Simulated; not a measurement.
# MnHg: zone-centre modes

Computed with DFT PBE, scalar-relativistic, plane waves, PAW. Settings: 420 eV plane-wave cutoff, Γ-centred 12×12×12 mesh, Gaussian smearing of 0.20 eV. Collinear spin, site moments 3.9, 0.0 μB. Phonons by linear response, acoustic sum rule imposed.

Relaxed structure:
```
CELL_PARAMETERS angstrom
3.32118 0.00000 0.00000
0.00000 3.32118 0.00000
0.00000 0.00000 3.32118
ATOMIC_POSITIONS crystal
Mn 0.50000 0.50000 0.50000
Hg 0.00000 0.00000 0.00000
```

In a metal, frequencies and elastic constants depend on the k mesh and the smearing, soft modes and shear constants most. Spin–orbit coupling is left out, which matters for heavy elements.

Task: Is this structure stable against zone-centre distortions?

Result: Yes, at Γ: no optical mode is imaginary. Strains and other wave vectors aren't tested by this run.

Task: List the optical modes at Γ (i marks imaginary ones).

Result:
```
frequency (cm⁻¹) degeneracy
             139           3
```

Time and hardware: the PBE phonon run behind this needed 92 s of wall time on one thread (processor not recorded). The program was a development build.
